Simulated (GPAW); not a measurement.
# AgBr (Fm-3m) in GPAW: settings compared

Aim: see how the results for AgBr move with the level of theory and the settings. Levels: PBE+D3(BJ), PBEsol+D3, PBE. Tasks: equation of state.

All numbers are computed with GPAW 26.7.0; they aren't measurements. Logs are shortened: lines on timing, memory, paths and dates and some standing lists are left out, and cuts for length are marked. The log counts tension as positive stress, the text compression.

**1. The structure**

Symmetry: Fm-3m, No. 225, cubic system. The conventional cell has a = 5.740 Å, b = 5.740 Å, c = 5.740 Å, α = 90.00°, β = 90.00°, γ = 90.00°. Around Ag (site symmetry m-3m) lie 6 Br at 2.87 Å. Br (site symmetry m-3m) is surrounded by 6 Ag at 2.87 Å.

**2. Equation of state, PBE+D3(BJ)**

The input, run.py:

```python
from ase import Atoms
from ase.calculators.mixing import SumCalculator
from ase.eos import EquationOfState
from ase.io import Trajectory
from ase.units import GPa
from dftd3.ase import DFTD3
from gpaw import GPAW, PW

atoms = Atoms(['Ag', 'Br'],
              cell=[[0.0, 2.87015, 2.87015],
                    [2.87015, 0.0, 2.87015],
                    [2.87015, 2.87015, 0.0]],
              scaled_positions=[[0.0, 0.0, 0.0],
                                [0.5, 0.5, 0.5]],
              pbc=True)

traj = Trajectory('eos.traj', 'w')
volumes, energies = [], []
for x in [0.94, 0.96, 0.98, 1.0, 1.02, 1.04, 1.06]:
    a = atoms.copy()
    a.set_cell(atoms.cell * x**(1 / 3), scale_atoms=True)
    calc = GPAW(mode=PW(600),
                xc='PBE',
                kpts={'size': (7, 7, 7), 'gamma': True},
                occupations={'name': 'fermi-dirac', 'width': 0.05},
                nbands=23,
                convergence={'density': 1e-05, 'energy': 1e-05},
                maxiter=150,
                txt=f'eos-{x:.2f}.txt')
    a.calc = SumCalculator([calc, DFTD3(method='pbe', damping='d3bj')])
    energies.append(a.get_potential_energy())
    volumes.append(a.get_volume())
    p = -a.get_stress()[:3].mean() / GPa
    calc.write(f'eos-{x:.2f}.gpw')
    traj.write(a)
    print(f'{x:.2f} {volumes[-1]:10.4f} A^3 {energies[-1]:14.6f} eV {p:9.3f} GPa', flush=True)

v0, e0, B = EquationOfState(volumes, energies, eos='birchmurnaghan').fit()
print(f'V0 = {v0:.4f} A^3, E0 = {e0:.6f} eV, B0 = {B / GPa:.2f} GPa')
```

Potentials or basis: GPAW PAW data sets (gpaw-data 1.2.1), pw.

On the command line:

```bash
> OMP_NUM_THREADS=1 python run.py
```

Standard output:

```text
__  _  _
 | _ |_)|_||  |
 |__||  | ||/\| - 26.7.0

Input parameters:
  mode=PW(ecut=600.0),
  convergence={'density': 1e-05, 'energy': 1e-05},
  kpts=MonkhorstPack(size=(7, 7, 7), gamma=True),
  maxiter=150,
  nbands=23,
  occupations=Occupations(name='fermi-dirac', width=0.05),
  xc=XC(name='PBE')

Diagonalizing LCAO Hamiltonian
Converting LCAO to pw mode

                Br

       Ag

Atoms  # Å, Bohr magnetons
|   | symbol |        x |        y |        z |    initial magnetic moments |
|---|--------|----------|----------|----------|-----------------------------|
| 0 |     Ag | 0.000000 | 0.000000 | 0.000000 | ( 0.0000,  0.0000,  0.0000) |
| 1 |     Br | 2.811559 | 2.811559 | 2.811559 | ( 0.0000,  0.0000,  0.0000) |

Unit cell  # Å
| periodic |        x |        y |        z |  lengths |    angles |
|----------|----------|----------|----------|----------|-----------|
|      yes | 0.000000 | 2.811559 | 2.811559 | 3.976145 | 60.000000 |
|      yes | 2.811559 | 0.000000 | 2.811559 | 3.976145 | 60.000000 |
|      yes | 2.811559 | 2.811559 | 0.000000 | 3.976145 | 60.000000 |

Number of symmetries: 48
Symmetry operations  # r_c * U_cc + t_c -> r_c
|    | kind |            matrix            |
|----|------|------------------------------|
|  0 |  σ   |  1, 0, 0,  1, 0,-1,  1,-1, 0 |
|  1 |  C2  |  1, 0, 0,  1,-1, 0,  1, 0,-1 |
|  2 |  E   |  1, 0, 0,  0, 1, 0,  0, 0, 1 |
|  3 |  σ   |  1, 0, 0,  0, 0, 1,  0, 1, 0 |
|  4 |  C4  |  1, 0,-1,  1, 0, 0,  1,-1, 0 |
|  5 |  S6  |  1, 0,-1,  1,-1, 0,  1, 0, 0 |
|  6 |  σ   |  1, 0,-1,  0, 1,-1,  0, 0,-1 |
|  7 |  C3  |  1, 0,-1,  0, 0,-1,  0, 1,-1 |
|  8 |  S6  |  1,-1, 0,  1, 0, 0,  1, 0,-1 |
|  9 |  C4  |  1,-1, 0,  1, 0,-1,  1, 0, 0 |
| 10 |  C3  |  1,-1, 0,  0,-1, 1,  0,-1, 0 |
| 11 |  σ   |  1,-1, 0,  0,-1, 0,  0,-1, 1 |
| 12 |  σ   |  0, 1, 0,  1, 0, 0,  0, 0, 1 |
| 13 |  C4  |  0, 1, 0,  0, 1,-1, -1, 1, 0 |
| 14 |  C3  |  0, 1, 0,  0, 0, 1,  1, 0, 0 |
| 15 |  S6  |  0, 1, 0, -1, 1, 0,  0, 1,-1 |
| 16 |  C2  |  0, 1,-1,  1, 0,-1,  0, 0,-1 |
| 17 |  σ   |  0, 1,-1,  0, 1, 0, -1, 1, 0 |
| 18 |  S4  |  0, 1,-1,  0, 0,-1,  1, 0,-1 |
| 19 |  C4  |  0, 1,-1, -1, 1, 0,  0, 1, 0 |
| 20 |  C3  |  0, 0, 1,  1, 0, 0,  0, 1, 0 |
| 21 |  σ   |  0, 0, 1,  0, 1, 0,  1, 0, 0 |
| 22 |  S6  |  0, 0, 1,  0,-1, 1, -1, 0, 1 |
| 23 |  C4  |  0, 0, 1, -1, 0, 1,  0,-1, 1 |
| 24 |  S4  |  0, 0,-1,  1, 0,-1,  0, 1,-1 |
| 25 |  C3  |  0, 0,-1,  0, 1,-1,  1, 0,-1 |
| 26 |  C2  |  0, 0,-1,  0,-1, 0, -1, 0, 0 |
| 27 |  S6  |  0, 0,-1, -1, 0, 0,  0,-1, 0 |
| 28 |  S4  |  0,-1, 1,  1,-1, 0,  0,-1, 0 |
| 29 |  C4  |  0,-1, 1,  0, 0, 1, -1, 0, 1 |
| 30 |  C2  |  0,-1, 1,  0,-1, 0,  1,-1, 0 |
| 31 |  σ   |  0,-1, 1, -1, 0, 1,  0, 0, 1 |
| 32 |  C3  |  0,-1, 0,  1,-1, 0,  0,-1, 1 |
| 33 |  S6  |  0,-1, 0,  0, 0,-1, -1, 0, 0 |
| 34 |  S4  |  0,-1, 0,  0,-1, 1,  1,-1, 0 |
| 35 |  C2  |  0,-1, 0, -1, 0, 0,  0, 0,-1 |
| 36 |  C2  | -1, 1, 0,  0, 1, 0,  0, 1,-1 |
| 37 |  S6  | -1, 1, 0,  0, 1,-1,  0, 1, 0 |
| 38 |  S4  | -1, 1, 0, -1, 0, 1, -1, 0, 0 |
| 39 |  C3  | -1, 1, 0, -1, 0, 0, -1, 0, 1 |
| 40 |  S6  | -1, 0, 1,  0, 0, 1,  0,-1, 1 |
| 41 |  C2  | -1, 0, 1,  0,-1, 1,  0, 0, 1 |
| 42 |  C3  | -1, 0, 1, -1, 1, 0, -1, 0, 0 |
| 43 |  S4  | -1, 0, 1, -1, 0, 0, -1, 1, 0 |
| 44 |  C2  | -1, 0, 0,  0, 0,-1,  0,-1, 0 |
| 45 |  i   | -1, 0, 0,  0,-1, 0,  0, 0,-1 |
| 46 |  σ   | -1, 0, 0, -1, 1, 0, -1, 0, 1 |
| 47 |  C2  | -1, 0, 0, -1, 0, 1, -1, 1, 0 |

BZ-sampling:
  Number of BZ points: 343
  Number of IBZ points: 20

  Monkhorst-Pack size: [7, 7, 7]
  Monkhorst-Pack shift: [0, 0, 0]

K-points  # in reciprocal-cell coordinates
|     |                                coordinates |     weight |
|-----|--------------------------------------------|------------|
|   0 | (  0.00000000,   0.00000000,   0.00000000) | 0.00291545 |
|   1 | (  0.14285714,   0.14285714,   0.00000000) | 0.01749271 |
|   2 | (  0.14285714,   0.14285714,   0.14285714) | 0.02332362 |
|   3 | (  0.28571429,   0.14285714,   0.14285714) | 0.03498542 |
|   4 | (  0.28571429,   0.28571429,   0.00000000) | 0.01749271 |
|   5 | (  0.28571429,   0.28571429,   0.14285714) | 0.06997085 |
|   6 | (  0.28571429,   0.28571429,   0.28571429) | 0.02332362 |
|   7 | (  0.42857143,  -0.28571429,  -0.28571429) | 0.03498542 |
|   8 | (  0.42857143,   0.28571429,  -0.42857143) | 0.13994169 |
|   9 | (  0.42857143,   0.28571429,  -0.28571429) | 0.06997085 |
| ... |                                            |            |
|  19 | (  0.42857143,   0.42857143,   0.42857143) | 0.02332362 |

Plane wave coefficients: 1498
Cutoff: 600.0 eV

Spin-components: 1 (collinear spins)
Bands:           23
Projectors:      11
Spin-degeneracy: 2
Datatype:        complex128

Parallelization:
  kpt:    1
  domain: 1
  band:   1

Density:
  Valence electrons: 24.0
  Components: 1
  Grid points: [24 24 24]
  Charge: 0.0  # |e|

Potential:
  Grid points: [24 24 24]

species:
  Ag:
    name:    Silver
    Z:       47.0
    valence: 17
    core:    30
    charge:  0.0  # [|e|]
    compensation charges:
      type: gauss
      rc: 0.40  # [Å]
      lmax: 2
    cutoffs:
      filter: 2.35  # [Å]
      core: 2.19  # [Å]
    projectors
    | kind |    occ | energy [eV] | rcut [Å] |
    |------|--------|-------------|----------|
    |   5s |  1.000 |      -4.401 |    1.286 |
    |   4p |  6.000 |     -58.577 |    1.328 |
    |   5p |  0.000 |      -0.738 |    1.328 |
    |   4d | 10.000 |      -7.446 |    1.180 |
    |    s |        |      22.811 |    1.286 |
    |    d |        |      19.766 |    1.180 |

    Using partial waves for Ag as LCAO basis

  Br:
    name:    Bromine
    Z:       35.0
    valence: 7
    core:    28
    charge:  0.0  # [|e|]
    compensation charges:
      type: gauss
      rc: 0.35  # [Å]
      lmax: 2
    cutoffs:
      filter: 1.98  # [Å]
      core: 2.38  # [Å]
    projectors
    | kind |    occ | energy [eV] | rcut [Å] |
    |------|--------|-------------|----------|
    |   4s |  2.000 |     -20.121 |    1.111 |
    |   4p |  5.000 |      -7.861 |    1.111 |
    |    s |        |       7.091 |    1.111 |
    |    p |        |      19.351 |    1.111 |
    |    d |        |       0.000 |    1.111 |

    Using partial waves for Br as LCAO basis

Reference energy: -215500.074083  # eV

eigensolver:
  PPCG
  Converge bands: occupied
  niter=2

density mixing:
  MSR1-Mixer
  Pratt-step length: 0.05
  Maximum mixing coefficient: 0.75
  Old densities: 10
  SVD Regularization: 0.005
  Good broyden scale: 1.0
  Trust region scale: 1.0
  Backstep threshold: 4.0
  History deletion threshold: 6.0
  Fourier metric: weight=20.0, sigma=0.015

occupation numbers:
  Fermi-Dirac:
    width: 0.0500  # eV

poisson solver:
  ecut: 4800.0  # eV

xc functional:
  name: PBE with 2 nearest neighbor stencil

convergence criteria:
- Maximum integral of absolute [dens]ity change: 1e-05 electrons / valence electron
- Maximum [total energy] change in last 3 cyles: 1e-05 eV / valence electron
- Maximum integral of absolute [eigenst]ate change: 4e-08 eV^2 / valence electron
maximum number of iterations: 150

SCF iterations
|iter     | |      energy | eigst |  dens |
|---------|-|-------------|-------|-------|
|iter:   1| |   -5.105025 | -0.75 |       |
|iter:   2| |   -5.082385 | -3.10 | -1.62 |
|iter:   3| |   -5.007957 | -2.67 | -1.66 |
|iter:   4| |   -5.007565 | -3.99 | -2.11 |
|iter:   5| |   -5.007613 | -4.51 | -2.51 |
|iter:   6| |   -5.007649c| -5.81 | -3.17 |
|iter:   7| |   -5.007653c| -7.04 | -3.78 |
|iter:   8| |   -5.007653c| -7.79c| -4.95 |
|iter:   9| |   -5.007653c| -8.71c| -5.49c|

Converged in 9 steps
Energy contributions relative to reference atoms: (reference = -215500.074083)

Energy contributions:
  Kinetic:          16.022750
  Coulomb:         -14.636194
  Zero:              0.021630
  External:          0.000000
  Xc:               -6.415830
  Entropy:          -0.000019
  Spinorbit:         0.000000
  ----------------------------
  Free energy:      -5.007662
  Extrapolated:     -5.007653

dipole moment: (-17.192794, -17.192794, -17.192794)  # |e|*Ang

Fermi level: 5.371
Eigenvalues  # (at kpt = [0.000, 0.000, 0.000])
| band index |      eig [eV] | occ [0-2] |
|------------|---------------|-----------|
|          0 |       -48.881 |     2.000 |
|        ... |               |           |
|          4 |         1.912 |     2.000 |
|          5 |         1.912 |     2.000 |
|          6 |         1.912 |     2.000 |
|          7 |         1.916 |     2.000 |
|          8 |         1.916 |     2.000 |
|          9 |         2.804 |     2.000 |
[... 8 lines left out ...]
|         18 |        17.111 |     0.000 |
|         19 |        17.111 |     0.000 |
|        ... |               |           |
|         22 |        23.150 |     0.000 |

Gap: 0.735 eV
Transition (v -> c):
  (s=0, k=19, n=11, [0.43, 0.43, 0.43]) -> (s=0, k=0, n=12, [0.00, 0.00, 0.00])
Direct/indirect transitions are different
Direct gap: 2.845 eV
Transition at: (s=0, k=0, n=11, [0.00, 0.00, 0.00])

Stress tensor  # eV/Ang^3
|         x |         y |         z |
|-----------|-----------|-----------|
| -0.038994 | -0.000000 |  0.000000 |
| -0.000000 | -0.038994 |  0.000000 |
|  0.000000 |  0.000000 | -0.038994 |

# Writing to eos-0.94.gpw (mode='')
```

It took 79 s on 1 thread of Arm Neoverse V2, shared host; peak memory 0.28 GiB.

Results:

* Equilibrium volume: 23.62 Å³/atom
* Bulk modulus: 47 GPa
* Pressure derivative of the bulk modulus: 5.3

Energy against volume, from the lowest point:
| volume (Å³/atom) | energy (meV/atom) |
| --- | --- |
| 22.225 | 13.85 |
| 22.698 | 5.81 |
| 23.171 | 1.33 |
| 23.644 | 0.00 |
| 24.116 | 1.45 |
| 24.589 | 5.33 |
| 25.062 | 11.36 |

(Part 1 of 2 ends here.)
